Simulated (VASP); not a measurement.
# ScAl (Pm-3m) in VASP: further runs, part 5 of 7

VASP 6.6.1. The steps go on from the part before.

**64. Equation of state, PBEsol, 18.57 Å³/atom**

File INCAR:

```
SYSTEM = ScAl
PREC = Accurate
ENCUT = 450
EDIFF = 1E-6
ISMEAR = 1
SIGMA = 0.2
LREAL = .FALSE.
LASPH = .FALSE.
NELM = 100
ALGO = Normal
ISIF = 2
LWAVE = .FALSE.
LCHARG = .FALSE.
GGA = PS
ADDGRID = .FALSE.
```

File KPOINTS:

```
Automatic mesh
0
G
  7 7 7
  0 0 0
```

File POSCAR:

```
ScAl
1.0
    3.3363027133      0.0000000000      0.0000000000
    0.0000000000      3.3363027133      0.0000000000
    0.0000000000      0.0000000000      3.3363027133
Sc Al
1 1
Direct
    0.5000000000      0.5000000000      0.5000000000
    0.0000000000      0.0000000000      0.0000000000
```

Command:

```bash
$ cat potpaw_PBE.64/Sc_sv/POTCAR potpaw_PBE.64/Al/POTCAR > POTCAR
$ mpirun -np 1 vasp_std > vasp.out
```

Run time: 2.8 s. Hardware: 1 thread of Intel Xeon Platinum 8488C (Sapphire Rapids), shared host; peak memory 0.13 GiB.

These settings aren't checked as converged: the numbers below hold their error.

Results:

```yaml
Free_energy: -11.6135 eV
Pressure: 0.8 GPa
Band_gap_on_the_k_mesh: none (metal or under the smearing width)
```

Caveat: the PAW data sets were made with another functional, which shifts forces and pressure a little.

**65. Equation of state, PBEsol, 19.72 Å³/atom**

INCAR is that of step 64.

KPOINTS is that of step 64.

File POSCAR:

```
ScAl
1.0
    3.4037209321      0.0000000000      0.0000000000
    0.0000000000      3.4037209321      0.0000000000
    0.0000000000      0.0000000000      3.4037209321
Sc Al
1 1
Direct
    0.5000000000      0.5000000000      0.5000000000
    0.0000000000      0.0000000000      0.0000000000
```

Command:

```bash
$ cat potpaw_PBE.64/Sc_sv/POTCAR potpaw_PBE.64/Al/POTCAR > POTCAR
$ mpirun -np 1 vasp_std > vasp.out
```

It took 2.9 s on 1 thread of Intel Xeon Platinum 8488C (Sapphire Rapids), shared host; peak memory 0.13 GiB.

The run converged, but some of its settings lie outside the range that counts as converged, so its numbers aren't taken as properties of the crystal.

What came out:

```yaml
Free_energy: -11.5903 eV
Pressure: -3.8 GPa
Band_gap_on_the_k_mesh: none (metal or under the smearing width)
```

Caveat: the PAW data sets were made with another functional, which shifts forces and pressure a little.

**66. Equation of state, PBEsol, 18.57 Å³/atom**

File INCAR:

```
SYSTEM = ScAl
PREC = Normal
ENCUT = 450
EDIFF = 1E-4
ISMEAR = 1
SIGMA = 0.2
LREAL = Auto
LASPH = .TRUE.
NELM = 100
ALGO = Normal
ISIF = 2
LWAVE = .FALSE.
LCHARG = .FALSE.
GGA = PS
ADDGRID = .FALSE.
```

KPOINTS is that of step 65.

File POSCAR:

```
ScAl
1.0
    3.3363027133      0.0000000000      0.0000000000
    0.0000000000      3.3363027133      0.0000000000
    0.0000000000      0.0000000000      3.3363027133
Sc Al
1 1
Direct
    0.5000000000      0.5000000000      0.5000000000
    0.0000000000      0.0000000000      0.0000000000
```

Potentials or basis: VASP PAW PBE potentials, release 64 (Sc_sv, Al).

Command:

```bash
$ cat potpaw_PBE.64/Sc_sv/POTCAR potpaw_PBE.64/Al/POTCAR > POTCAR
$ mpirun -np 1 vasp_std > vasp.out
```

Run time: 3.4 s. Hardware: 1 thread of Intel Xeon Platinum 8488C (Sapphire Rapids), shared host; peak memory 0.12 GiB.

These settings aren't checked as converged: the numbers below hold their error.

Results:

```yaml
Free_energy: -11.6133 eV
Pressure: 0.6 GPa
Band_gap_on_the_k_mesh: none (metal or under the smearing width)
```

Caveat: the PAW data sets were made with another functional, which shifts forces and pressure a little.

**67. Equation of state, PBEsol, 19.72 Å³/atom**

INCAR is that of step 66.

KPOINTS is that of step 66.

File POSCAR:

```
ScAl
1.0
    3.4037209321      0.0000000000      0.0000000000
    0.0000000000      3.4037209321      0.0000000000
    0.0000000000      0.0000000000      3.4037209321
Sc Al
1 1
Direct
    0.5000000000      0.5000000000      0.5000000000
    0.0000000000      0.0000000000      0.0000000000
```

Command:

```bash
$ cat potpaw_PBE.64/Sc_sv/POTCAR potpaw_PBE.64/Al/POTCAR > POTCAR
$ mpirun -np 1 vasp_std > vasp.out
```

Run time: 3.4 s. Hardware: 1 thread of Intel Xeon Platinum 8488C (Sapphire Rapids), shared host; peak memory 0.12 GiB.

These settings aren't checked as converged: the numbers below hold their error.

What came out:

* Free energy: -11.5904 eV
* Pressure: -3.8 GPa
* Band gap on the k mesh: none (metal or under the smearing width)

Caveat: the PAW data sets were made with another functional, which shifts forces and pressure a little.

**68. Equation of state, PBEsol, 18.57 Å³/atom**

File INCAR:

```
SYSTEM = ScAl
PREC = Accurate
ENCUT = 250
EDIFF = 1E-6
ISMEAR = 1
SIGMA = 0.2
LREAL = .FALSE.
LASPH = .TRUE.
NELM = 100
ALGO = Normal
ISIF = 2
LWAVE = .FALSE.
LCHARG = .FALSE.
GGA = PS
ADDGRID = .FALSE.
```

File KPOINTS:

```
Automatic mesh
0
G
  10 10 10
  0 0 0
```

File POSCAR:

```
ScAl
1.0
    3.3363027133      0.0000000000      0.0000000000
    0.0000000000      3.3363027133      0.0000000000
    0.0000000000      0.0000000000      3.3363027133
Sc Al
1 1
Direct
    0.5000000000      0.5000000000      0.5000000000
    0.0000000000      0.0000000000      0.0000000000
```

Command:

```bash
$ cat potpaw_PBE.64/Sc_sv/POTCAR potpaw_PBE.64/Al/POTCAR > POTCAR
$ mpirun -np 1 vasp_std > vasp.out
```

It took 5.2 s on 1 thread of Intel Xeon Platinum 8488C (Sapphire Rapids), shared host; peak memory 0.12 GiB.

The run converged, but some of its settings lie outside the range that counts as converged, so its numbers aren't taken as properties of the crystal.

Results:

```
Free energy            : -11.6148 eV
Band gap on the k mesh : none (metal or under the smearing width)
```

Caveat: the cutoff is under 1.25 times the usual one of these potentials, so pressure, stress and relaxed cells hold a basis-set (Pulay) error; the PAW data sets were made with another functional, which shifts forces and pressure a little.

**69. Equation of state, PBEsol, 19.72 Å³/atom**

INCAR is that of step 68.

KPOINTS is that of step 68.

File POSCAR:

```
ScAl
1.0
    3.4037209321      0.0000000000      0.0000000000
    0.0000000000      3.4037209321      0.0000000000
    0.0000000000      0.0000000000      3.4037209321
Sc Al
1 1
Direct
    0.5000000000      0.5000000000      0.5000000000
    0.0000000000      0.0000000000      0.0000000000
```

Potentials or basis: VASP PAW PBE potentials, release 64 (Sc_sv, Al).

Command:

```bash
$ cat potpaw_PBE.64/Sc_sv/POTCAR potpaw_PBE.64/Al/POTCAR > POTCAR
$ mpirun -np 1 vasp_std > vasp.out
```

Run time: 5.8 s. Hardware: 1 thread of Intel Xeon Platinum 8488C (Sapphire Rapids), shared host; peak memory 0.12 GiB.

These settings aren't checked as converged: the numbers below hold their error.

What came out:

| Item | Value |
| --- | --- |
| Free energy | -11.5926 eV |
| Band gap on the k mesh | none (metal or under the smearing width) |

Caveat: the cutoff is under 1.25 times the usual one of these potentials, so pressure, stress and relaxed cells hold a basis-set (Pulay) error; the PAW data sets were made with another functional, which shifts forces and pressure a little.

**70. Equation of state, PBEsol, 18.57 Å³/atom**

Edit INCAR of step 69 so:

```diff
@@ -2,3 +2,3 @@
 PREC = Accurate
-ENCUT = 250
+ENCUT = 400
 EDIFF = 1E-6
```

File KPOINTS:

```
Automatic mesh
0
G
  8 8 8
  0 0 0
```

File POSCAR:

```
ScAl
1.0
    3.3363027133      0.0000000000      0.0000000000
    0.0000000000      3.3363027133      0.0000000000
    0.0000000000      0.0000000000      3.3363027133
Sc Al
1 1
Direct
    0.5000000000      0.5000000000      0.5000000000
    0.0000000000      0.0000000000      0.0000000000
```

Command:

```bash
$ cat potpaw_PBE.64/Sc_sv/POTCAR potpaw_PBE.64/Al/POTCAR > POTCAR
$ mpirun -np 1 vasp_std > vasp.out
```

Run time: 5.1 s. Hardware: 1 thread of Intel Xeon Platinum 8488C (Sapphire Rapids), shared host; peak memory 0.14 GiB.

The run converged, but some of its settings lie outside the range that counts as converged, so its numbers aren't taken as properties of the crystal.

Results:

* Free energy: -11.6191 eV
* Pressure: 0.7 GPa
* Band gap on the k mesh: none (metal or under the smearing width)

Caveat: the PAW data sets were made with another functional, which shifts forces and pressure a little.

**71. Equation of state, PBEsol, 19.72 Å³/atom**

INCAR is that of step 70.

KPOINTS is that of step 70.

File POSCAR:

```
ScAl
1.0
    3.4037209321      0.0000000000      0.0000000000
    0.0000000000      3.4037209321      0.0000000000
    0.0000000000      0.0000000000      3.4037209321
Sc Al
1 1
Direct
    0.5000000000      0.5000000000      0.5000000000
    0.0000000000      0.0000000000      0.0000000000
```

Command:

```bash
$ cat potpaw_PBE.64/Sc_sv/POTCAR potpaw_PBE.64/Al/POTCAR > POTCAR
$ mpirun -np 1 vasp_std > vasp.out
```

Wall time 4.9 s (1 thread of Intel Xeon Platinum 8488C (Sapphire Rapids), shared host); peak memory 0.14 GiB.

The run converged, but some of its settings lie outside the range that counts as converged, so its numbers aren't taken as properties of the crystal.

Results:

```
Free energy            : -11.5966 eV
Pressure               : -3.8 GPa
Band gap on the k mesh : none (metal or under the smearing width)
```

Caveat: the PAW data sets were made with another functional, which shifts forces and pressure a little.

**72. Equation of state, PBEsol, 18.57 Å³/atom**

Edit INCAR of step 71 so:

```diff
@@ -2,3 +2,3 @@
 PREC = Accurate
-ENCUT = 400
+ENCUT = 550
 EDIFF = 1E-6
```

File KPOINTS:

```
Automatic mesh
0
G
  7 7 7
  0 0 0
```

File POSCAR:

```
ScAl
1.0
    3.3363027133      0.0000000000      0.0000000000
    0.0000000000      3.3363027133      0.0000000000
    0.0000000000      0.0000000000      3.3363027133
Sc Al
1 1
Direct
    0.5000000000      0.5000000000      0.5000000000
    0.0000000000      0.0000000000      0.0000000000
```

Potentials or basis: VASP PAW PBE potentials, release 64 (Sc_sv, Al).

Command:

```bash
$ cat potpaw_PBE.64/Sc_sv/POTCAR potpaw_PBE.64/Al/POTCAR > POTCAR
$ mpirun -np 1 vasp_std > vasp.out
```

It took 5.8 s on 1 thread of Intel Xeon Platinum 8488C (Sapphire Rapids), shared host; peak memory 0.15 GiB.

The run converged, but some of its settings lie outside the range that counts as converged, so its numbers aren't taken as properties of the crystal.

What came out:

```
Free energy            : -11.6144 eV
Pressure               : 0.8 GPa
Band gap on the k mesh : none (metal or under the smearing width)
```

Caveat: the PAW data sets were made with another functional, which shifts forces and pressure a little.

**73. Equation of state, PBEsol, 19.72 Å³/atom**

INCAR is that of step 72.

KPOINTS is that of step 72.

File POSCAR:

```
ScAl
1.0
    3.4037209321      0.0000000000      0.0000000000
    0.0000000000      3.4037209321      0.0000000000
    0.0000000000      0.0000000000      3.4037209321
Sc Al
1 1
Direct
    0.5000000000      0.5000000000      0.5000000000
    0.0000000000      0.0000000000      0.0000000000
```

Command:

```bash
$ cat potpaw_PBE.64/Sc_sv/POTCAR potpaw_PBE.64/Al/POTCAR > POTCAR
$ mpirun -np 1 vasp_std > vasp.out
```

Wall time 6 s (1 thread of Intel Xeon Platinum 8488C (Sapphire Rapids), shared host); peak memory 0.15 GiB.

These settings aren't checked as converged: the numbers below hold their error.

What came out:

```
Free energy            : -11.5912 eV
Pressure               : -3.8 GPa
Band gap on the k mesh : none (metal or under the smearing width)
```

Caveat: the PAW data sets were made with another functional, which shifts forces and pressure a little.

**74. Equation of state, PBEsol, 18.57 Å³/atom**

Edit INCAR of step 73 so:

```diff
@@ -2,3 +2,3 @@
 PREC = Accurate
-ENCUT = 550
+ENCUT = 450
 EDIFF = 1E-6
```

File KPOINTS:

```
Automatic mesh
0
G
  8 8 8
  0 0 0
```

File POSCAR:

```
ScAl
1.0
    3.3363027133      0.0000000000      0.0000000000
    0.0000000000      3.3363027133      0.0000000000
    0.0000000000      0.0000000000      3.3363027133
Sc Al
1 1
Direct
    0.5000000000      0.5000000000      0.5000000000
    0.0000000000      0.0000000000      0.0000000000
```

Command:

```bash
$ cat potpaw_PBE.64/Sc_sv/POTCAR potpaw_PBE.64/Al/POTCAR > POTCAR
$ mpirun -np 1 vasp_std > vasp.out
```

Wall time 5.2 s (1 thread of Intel Xeon Platinum 8488C (Sapphire Rapids), shared host); peak memory 0.14 GiB.

The run converged, but some of its settings lie outside the range that counts as converged, so its numbers aren't taken as properties of the crystal.

Results:

| Item | Value |
| --- | --- |
| Free energy | -11.6192 eV |
| Pressure | 0.8 GPa |
| Band gap on the k mesh | none (metal or under the smearing width) |

Caveat: the PAW data sets were made with another functional, which shifts forces and pressure a little.

**75. Equation of state, PBEsol, 19.72 Å³/atom**

INCAR is that of step 74.

KPOINTS is that of step 74.

File POSCAR:

```
ScAl
1.0
    3.4037209321      0.0000000000      0.0000000000
    0.0000000000      3.4037209321      0.0000000000
    0.0000000000      0.0000000000      3.4037209321
Sc Al
1 1
Direct
    0.5000000000      0.5000000000      0.5000000000
    0.0000000000      0.0000000000      0.0000000000
```

Potentials or basis: VASP PAW PBE potentials, release 64 (Sc_sv, Al).

Command:

```bash
$ cat potpaw_PBE.64/Sc_sv/POTCAR potpaw_PBE.64/Al/POTCAR > POTCAR
$ mpirun -np 1 vasp_std > vasp.out
```

Wall time 4.9 s (1 thread of Intel Xeon Platinum 8488C (Sapphire Rapids), shared host); peak memory 0.14 GiB.

The run converged, but some of its settings lie outside the range that counts as converged, so its numbers aren't taken as properties of the crystal.

What came out:

```
Free energy            : -11.5967 eV
Pressure               : -3.7 GPa
Band gap on the k mesh : none (metal or under the smearing width)
```

Caveat: the PAW data sets were made with another functional, which shifts forces and pressure a little.

**76. Equation of state, PBEsol, 18.57 Å³/atom**

Edit INCAR of step 75 so:

```diff
@@ -2,3 +2,3 @@
 PREC = Accurate
-ENCUT = 450
+ENCUT = 300
 EDIFF = 1E-6
```

File KPOINTS:

```
Automatic mesh
0
G
  10 10 10
  0 0 0
```

File POSCAR:

```
ScAl
1.0
    3.3363027133      0.0000000000      0.0000000000
    0.0000000000      3.3363027133      0.0000000000
    0.0000000000      0.0000000000      3.3363027133
Sc Al
1 1
Direct
    0.5000000000      0.5000000000      0.5000000000
    0.0000000000      0.0000000000      0.0000000000
```

Command:

```bash
$ cat potpaw_PBE.64/Sc_sv/POTCAR potpaw_PBE.64/Al/POTCAR > POTCAR
$ mpirun -np 1 vasp_std > vasp.out
```

Wall time 6.3 s (1 thread of Intel Xeon Platinum 8488C (Sapphire Rapids), shared host); peak memory 0.12 GiB.

The run converged, but some of its settings lie outside the range that counts as converged, so its numbers aren't taken as properties of the crystal.

What came out:

```yaml
Free_energy: -11.6185 eV
Pressure: 0.5 GPa
Band_gap_on_the_k_mesh: none (metal or under the smearing width)
```

Caveat: the PAW data sets were made with another functional, which shifts forces and pressure a little.

**77. Equation of state, PBEsol, 19.72 Å³/atom**

INCAR is that of step 76.

KPOINTS is that of step 76.

File POSCAR:

```
ScAl
1.0
    3.4037209321      0.0000000000      0.0000000000
    0.0000000000      3.4037209321      0.0000000000
    0.0000000000      0.0000000000      3.4037209321
Sc Al
1 1
Direct
    0.5000000000      0.5000000000      0.5000000000
    0.0000000000      0.0000000000      0.0000000000
```

Command:

```bash
$ cat potpaw_PBE.64/Sc_sv/POTCAR potpaw_PBE.64/Al/POTCAR > POTCAR
$ mpirun -np 1 vasp_std > vasp.out
```

Wall time 7 s (1 thread of Intel Xeon Platinum 8488C (Sapphire Rapids), shared host); peak memory 0.13 GiB.

The run converged, but some of its settings lie outside the range that counts as converged, so its numbers aren't taken as properties of the crystal.

What came out:

```
Free energy            : -11.5959 eV
Pressure               : -4.1 GPa
Band gap on the k mesh : none (metal or under the smearing width)
```

Caveat: the PAW data sets were made with another functional, which shifts forces and pressure a little.

**78. Equation of state, PBEsol, 18.57 Å³/atom**

Edit INCAR of step 77 so:

```diff
@@ -2,3 +2,3 @@
 PREC = Accurate
-ENCUT = 300
+ENCUT = 700
 EDIFF = 1E-6
```

File KPOINTS:

```
Automatic mesh
0
G
  7 7 7
  0 0 0
```

File POSCAR:

```
ScAl
1.0
    3.3363027133      0.0000000000      0.0000000000
    0.0000000000      3.3363027133      0.0000000000
    0.0000000000      0.0000000000      3.3363027133
Sc Al
1 1
Direct
    0.5000000000      0.5000000000      0.5000000000
    0.0000000000      0.0000000000      0.0000000000
```

Potentials or basis: VASP PAW PBE potentials, release 64 (Sc_sv, Al).

Command:

```bash
$ cat potpaw_PBE.64/Sc_sv/POTCAR potpaw_PBE.64/Al/POTCAR > POTCAR
$ mpirun -np 1 vasp_std > vasp.out
```

It took 7.2 s on 1 thread of Intel Xeon Platinum 8488C (Sapphire Rapids), shared host; peak memory 0.17 GiB.

The run converged, but some of its settings lie outside the range that counts as converged, so its numbers aren't taken as properties of the crystal.

What came out:

```
Free energy            : -11.6148 eV
Pressure               : 0.8 GPa
Band gap on the k mesh : none (metal or under the smearing width)
```

Caveat: the PAW data sets were made with another functional, which shifts forces and pressure a little.

**79. Equation of state, PBEsol, 19.72 Å³/atom**

INCAR is that of step 78.

KPOINTS is that of step 78.

File POSCAR:

```
ScAl
1.0
    3.4037209321      0.0000000000      0.0000000000
    0.0000000000      3.4037209321      0.0000000000
    0.0000000000      0.0000000000      3.4037209321
Sc Al
1 1
Direct
    0.5000000000      0.5000000000      0.5000000000
    0.0000000000      0.0000000000      0.0000000000
```

Command:

```bash
$ cat potpaw_PBE.64/Sc_sv/POTCAR potpaw_PBE.64/Al/POTCAR > POTCAR
$ mpirun -np 1 vasp_std > vasp.out
```

Wall time 7.8 s (1 thread of Intel Xeon Platinum 8488C (Sapphire Rapids), shared host); peak memory 0.17 GiB.

These settings aren't checked as converged: the numbers below hold their error.

Results:

| Quantity | Value |
| --- | --- |
| Free energy | -11.5915 eV |
| Pressure | -3.8 GPa |
| Band gap on the k mesh | none (metal or under the smearing width) |

Caveat: the PAW data sets were made with another functional, which shifts forces and pressure a little.

**80. Equation of state, PBEsol, 18.57 Å³/atom**

Edit INCAR of step 79 so:

```diff
@@ -2,3 +2,3 @@
 PREC = Accurate
-ENCUT = 700
+ENCUT = 550
 EDIFF = 1E-6
```

File KPOINTS:

```
Automatic mesh
0
G
  8 8 8
  0 0 0
```

File POSCAR:

```
ScAl
1.0
    3.3363027133      0.0000000000      0.0000000000
    0.0000000000      3.3363027133      0.0000000000
    0.0000000000      0.0000000000      3.3363027133
Sc Al
1 1
Direct
    0.5000000000      0.5000000000      0.5000000000
    0.0000000000      0.0000000000      0.0000000000
```

Command:

```bash
$ cat potpaw_PBE.64/Sc_sv/POTCAR potpaw_PBE.64/Al/POTCAR > POTCAR
$ mpirun -np 1 vasp_std > vasp.out
```

Wall time 10 s (1 thread of Intel Xeon Platinum 8488C (Sapphire Rapids), shared host); peak memory 0.16 GiB.

The run converged, but some of its settings lie outside the range that counts as converged, so its numbers aren't taken as properties of the crystal.

What came out:

```
Free energy            : -11.6200 eV
Pressure               : 0.8 GPa
Band gap on the k mesh : none (metal or under the smearing width)
```

Caveat: the PAW data sets were made with another functional, which shifts forces and pressure a little.

**81. Equation of state, PBEsol, 19.72 Å³/atom**

INCAR is that of step 80.

KPOINTS is that of step 80.

File POSCAR:

```
ScAl
1.0
    3.4037209321      0.0000000000      0.0000000000
    0.0000000000      3.4037209321      0.0000000000
    0.0000000000      0.0000000000      3.4037209321
Sc Al
1 1
Direct
    0.5000000000      0.5000000000      0.5000000000
    0.0000000000      0.0000000000      0.0000000000
```

Potentials or basis: VASP PAW PBE potentials, release 64 (Sc_sv, Al).

Command:

```bash
$ cat potpaw_PBE.64/Sc_sv/POTCAR potpaw_PBE.64/Al/POTCAR > POTCAR
$ mpirun -np 1 vasp_std > vasp.out
```

Run time: 8.6 s. Hardware: 1 thread of Intel Xeon Platinum 8488C (Sapphire Rapids), shared host; peak memory 0.16 GiB.

The run converged, but some of its settings lie outside the range that counts as converged, so its numbers aren't taken as properties of the crystal.

Results:

```
Free energy            : -11.5975 eV
Pressure               : -3.7 GPa
Band gap on the k mesh : none (metal or under the smearing width)
```

Caveat: the PAW data sets were made with another functional, which shifts forces and pressure a little.

**82. Equation of state, PBEsol, 18.57 Å³/atom**

Edit INCAR of step 81 so:

```diff
@@ -2,3 +2,3 @@
 PREC = Accurate
-ENCUT = 550
+ENCUT = 400
 EDIFF = 1E-6
```

File KPOINTS:

```
Automatic mesh
0
G
  10 10 10
  0 0 0
```

File POSCAR:

```
ScAl
1.0
    3.3363027133      0.0000000000      0.0000000000
    0.0000000000      3.3363027133      0.0000000000
    0.0000000000      0.0000000000      3.3363027133
Sc Al
1 1
Direct
    0.5000000000      0.5000000000      0.5000000000
    0.0000000000      0.0000000000      0.0000000000
```

Command:

```bash
$ cat potpaw_PBE.64/Sc_sv/POTCAR potpaw_PBE.64/Al/POTCAR > POTCAR
$ mpirun -np 1 vasp_std > vasp.out
```

It took 6.5 s on 1 thread of Intel Xeon Platinum 8488C (Sapphire Rapids), shared host; peak memory 0.14 GiB.

These settings aren't checked as converged: the numbers below hold their error.

Results:

```
Free energy            : -11.6224 eV
Pressure               : 0.8 GPa
Band gap on the k mesh : none (metal or under the smearing width)
```

Caveat: the PAW data sets were made with another functional, which shifts forces and pressure a little.

(Continued in part 6 of 7.)
